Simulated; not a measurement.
KZnAs: what the electron mass says about interband coupling

Computed with DFT r2SCAN, scalar-relativistic, plane waves, PAW.

Settings: cutoff 500 eV, Γ-centred mesh 9×9×4 on the computed 6-atom cell, Gaussian smearing of 0.02 eV; no spin polarisation.

Relaxed cell: P6_3/mmc, a = 4.210 Å, b = 4.210 Å, c = 10.252 Å, α = 90.00°, β = 90.00°, γ = 120.00°, 6 atoms in the primitive cell. Whether it is the stable form of this composition wasn't checked.

The direct gap at Γ is 0.839 eV, and at Γ the conduction band has a mass of 0.0630 mₑ and the lightest hole 0.0520 mₑ, both along x.

Problem. Use two-band k·p theory to get the Kane energy. As an exercise, what mass follows if the true gap is 1.5 times the computed one (semilocal functionals can miss by more, threefold or worse in zinc and cadmium oxides)?

Solution. Coupling to the valence top alone gives mₑ/m* = 1 + E_P/E_g, so E_P = E_g (mₑ/m* − 1) = 0.839 × (15.87 − 1) = 12.5 eV. The light hole is the mirror band, mₑ/mₗₕ = E_P/E_g − 1, and gives 17.0 eV; the spread shows what other bands add. Fits to experiment give about 15 to 31 eV for common tetrahedral semiconductors; the figure from the electron is a net one, lowered by higher conduction bands, and semilocal functionals tend to give less. With E_P fixed and E_g = 1.26 eV the mass becomes 0.0916 mₑ: in this model the mass grows with the gap, in proportion where E_P ≫ E_g, which is why functionals that close gaps give light electrons. A correction that opens the gap also strengthens the coupling, so the true mass usually rises less. Remote bands and spin-orbit splitting are left out of the model.

Run times: 3 of the runs behind this (inputs of 6 atoms) took 38 s to 2.8 min of wall time each, on one thread (processor not recorded). Of these: r2SCAN single point, 2.8 min. The program was a development build.
